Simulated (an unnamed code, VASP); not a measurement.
# In16P15N in two plane-wave programs, part 2 of 2

One calculation is typed for both programs; each brings its own data sets. How far apart do they land? The cell is taken from a series of runs on this material, whose earlier steps may have relaxed, scaled, displaced or heated it; both programs get it as it stands.

VASP 6.6.1 and the unnamed code.

So far. Step 2 (VASP: single point, LDA, pair 1): The run ends at a pressure of -3.25 GPa, with forces up to 0.075 eV/Å.

**6. VASP: single point, LDA, pair 2**

Level of this step: LDA, spin-polarised from a ferromagnetic start; plane waves and PAW (In_d, N, P) (VASP).

The same cell, functional (in two slightly different forms), mesh and smearing now go to VASP, with its own data sets.

Contents of INCAR:

```
SYSTEM = In16P15N
PREC = Accurate
ENCUT = 520
EDIFF = 1E-06
NELM = 200
ISMEAR = -1
SIGMA = 0.01
LREAL = Auto
ALGO = Normal
GGA = PW92
NBANDS = 168
ISPIN = 2
MAGMOM = 0.02 0.02 0.01 0.01 0.02 0.01 0.01 0.01 0.01 0.01 0.01 0.01 0.01 0.01 0.01 0.02 0.05 0.05 0.06 0.05 0.05 0.05 0.05 0.05 0.06 0.05 0.06 0.05 0.05 0.05 0.05 0.05
LORBIT = 11
LWAVE = .FALSE.
LCHARG = .FALSE.
ISIF = 2
NUPDOWN = 2
LASPH = .TRUE.
GGA_COMPAT = .FALSE.
KPAR = 2
```

Contents of POSCAR:

```
In16P15N
1.0
   -5.8610000000      5.8610000000     -5.8610000000
    5.8610000000      5.8610000000      5.8610000000
    5.8610000000     -5.8610000000     -5.8610000000
In N P
16 1 15
Direct
    0.0000000000      0.0298904876      0.0000000000
    0.2201095124      0.4701095124      0.2201095124
    0.4978463650      0.9954962220      0.4978463650
    0.7523501430      0.5045037780      0.7523501430
    0.7798904876      0.2500000000      0.0000000000
    0.0000000000      0.7521536350      0.2476498570
    0.2476498570      0.2500000000      0.5021536350
    0.4978463650      0.7478463650      0.7454962220
    0.5021536350      0.4976498570      0.0000000000
    0.7523501430      0.0023501430      0.2545037780
    0.0000000000      0.4976498570      0.5021536350
    0.2545037780      0.0023501430      0.7523501430
    0.2476498570      0.7521536350      0.0000000000
    0.5021536350      0.2500000000      0.2476498570
    0.7454962220      0.7478463650      0.4978463650
    0.0000000000      0.2500000000      0.7798904876
    0.0000000000      0.2500000000      0.0000000000
    0.2457648664      0.7409150436      0.2457648664
    0.5000000000      0.2500000000      0.5000000000
    0.7548498228      0.7590849564      0.7548498228
    0.7542351336      0.4951501772      0.0000000000
    0.0000000000      0.0042351336      0.2451501772
    0.2457648664      0.4957648664      0.4909150436
    0.5090849564      0.0048498228      0.7548498228
    0.5000000000      0.7500000000      0.0000000000
    0.7542351336      0.2500000000      0.2451501772
    0.0000000000      0.7500000000      0.5000000000
    0.2451501772      0.2500000000      0.7542351336
    0.2451501772      0.0042351336      0.0000000000
    0.4909150436      0.4957648664      0.2457648664
    0.7548498228      0.0048498228      0.5090849564
    0.0000000000      0.4951501772      0.7542351336
```

Contents of KPOINTS:

```
Automatic mesh
0
Gamma
2 2 2
0 0 0
```

PAW data sets: In_d, N and P (LDA family, release 64).

Command:

```bash
$ mpirun -np 4 vasp_std
```

Numbers of over 12 decimals in the logs are rounded to 6 here.

What it wrote:

```text
[banner, memory and clock lines left out]
running    4 mpi-ranks, on    1 nodes
[...]
[... a notice as in an earlier step ...]

 LDA part: xc-table for (Slater(with rela. corr.)+PW92), standard interpolation
 POSCAR, INCAR and KPOINTS ok, starting setup
[...]
entering main loop
       N       E                     dE             d eps       ncg     rms          rms(c)
DAV:   1     0.343159642299E+04    0.34316E+04   -0.12093E+05  2016   0.199E+03
DAV:   2     0.520767175065E+03   -0.29108E+04   -0.28596E+04  2016   0.561E+02
DAV:   3    -0.915758314297E+02   -0.61234E+03   -0.57981E+03  2152   0.250E+02
DAV:   4    -0.160864660631E+03   -0.69289E+02   -0.68123E+02  2592   0.776E+01
[...]
DAV:  16    -0.155005754766E+03    0.68112E-05   -0.25262E-05  2464   0.174E-02    0.241E-02
DAV:  17    -0.155005753810E+03    0.95660E-06   -0.21972E-05  1912   0.180E-02    0.693E-03
DAV:  18    -0.155005753753E+03    0.56578E-07   -0.22248E-06  1632   0.822E-03
   1 F= -.15500575E+03 E0= -.15500072E+03  d E =-.100754E-01  mag=     2.0000
```

Hardware: 4 MPI ranks of Intel Xeon Platinum 8488C (Sapphire Rapids), shared host.

Parts of OUTCAR (step 6):

```text
  Total      -13.7772462    -13.7772462    -13.7772462     -0.0000000     -0.0000000      0.0000000
  in kB      -27.4092938    -27.4092938    -27.4092938     -0.0000000     -0.0000000      0.0000000
  external PRESSURE =     -27.4092938 kB  Pullay stress =       0.0000000 kB

 POSITION                                       TOTAL-FORCE (eV/Angst)
 -----------------------------------------------------------------------------------
      0.17519      0.17519      0.17519         0.096827      0.096827      0.096827
      2.75531      2.75531      0.17519        -0.096827     -0.096827      0.096827
      5.83460      5.83460     -0.00115        -0.035604     -0.035604      0.052802
      2.95690      2.95690     -5.86215         0.035604      0.035604      0.052802
     -3.10569      6.03619     -3.10569        -0.096827      0.096827     -0.096827
      5.85985      2.95690      2.95690         0.052802      0.035604      0.035604
      2.95690     -0.02640     -2.92935         0.035604     -0.035604     -0.052802
      5.83460      2.93165     -2.90410        -0.035604     -0.052802      0.035604
     -0.02640      5.85985     -0.02640        -0.035604      0.052802     -0.035604
     -2.90410      2.93165     -5.88740         0.035604     -0.052802     -0.035604
      5.85985     -0.02640     -0.02640         0.052802     -0.035604     -0.035604
      2.93165     -2.90410     -5.88740        -0.052802      0.035604     -0.035604
      2.95690      5.85985      2.95690         0.035604      0.052802      0.035604
     -0.02640      2.95690     -2.92935        -0.035604      0.035604     -0.052802
[...]
-----------------------------------------------------------------------------------
    total drift:                               -0.000024     -0.000039      0.000024

  FREE ENERGIE OF THE ION-ELECTRON SYSTEM (eV)
  ---------------------------------------------------
  free  energy   TOTEN  =      -155.0057537530 eV

  energy  without entropy=     -154.9956783736  energy(sigma->0) =     -155.00071606

 magnetization (x)
# of ion       s       p       d       tot
------------------------------------------
    1        0.024   0.010   0.003   0.037
    2        0.024   0.010   0.003   0.037
    3        0.009   0.007   0.005   0.020
    4        0.009   0.007   0.005   0.020
    5        0.024   0.010   0.003   0.037
    6        0.009   0.007   0.005   0.020
    7        0.009   0.007   0.005   0.020
    8        0.009   0.007   0.005   0.020
    9        0.009   0.007   0.005   0.020
   10        0.009   0.007   0.005   0.020
   11        0.009   0.007   0.005   0.020
   12        0.009   0.007   0.005   0.020
   13        0.009   0.007   0.005   0.020
[...]
--------------------------------------------------
tot          0.352   0.686   0.068   1.106

[... 2 parts as in an earlier step ...]

[... 1 further part left out ...]
[key lines of the parts left out:]
E-fermi :   4.6547
```

The run ends at a pressure of -2.74 GPa, with forces up to 0.17 eV/Å.

**7. Comparison**

What differs besides the data sets and the points named for the pairs above, as far as they apply: VASP starts from the moments at which the unnamed code ended; site moments are counted in spheres of each program's own size. Total energies have different zeros and are not compared.

Compared:

```
                             quantity  unnamed  VASP  difference
total moment, fixed by the input (μB)    2.00  2.00        0.00
                   moment on N17 (μB)    0.05  0.05        0.00
                   moment on P25 (μB)    0.06  0.05       +0.01
                   moment on P19 (μB)    0.06  0.05       +0.01
                   moment on P27 (μB)    0.06  0.05       +0.01
                   moment on P32 (μB)    0.06  0.04       +0.01
                   moment on P31 (μB)    0.06  0.04       +0.01
                   moment on P30 (μB)    0.06  0.04       +0.01
                   moment on P29 (μB)    0.06  0.04       +0.01
```

**8. Summary of results**

```json
{"difference in gap on the k mesh (single point, LDA, pair 1)": "-0.024 eV", "difference in moment on P25 (single point, LDA, pair 2)": "0.014 μB"}
```

The difference in gap on the k mesh is -0.024 eV (single point, LDA, pair 1), within the 0.08 eV picked in this series as the mark of a large difference. Pairs 1 and 2 hold one cell, so they aren't independent. Such differences can come from data sets, numerical settings and the points named under the comparisons, not from the functional's error against experiment.

[Lines on the potential files, build, host, timing and source positions are cut from VASP's logs without a mark.]

[Logs are printed without paths, hosts, clocks, repeated set-up lines and the standing remarks that a program may print on its own settings, such as how far it seeks lower states.]

[Hosts, paths, dates, database ids (printed as entryN), source tags and the programs' standing remarks are cut or masked in the printed files.]

[VASP runs that did not converge can be left out without a line of their own.]
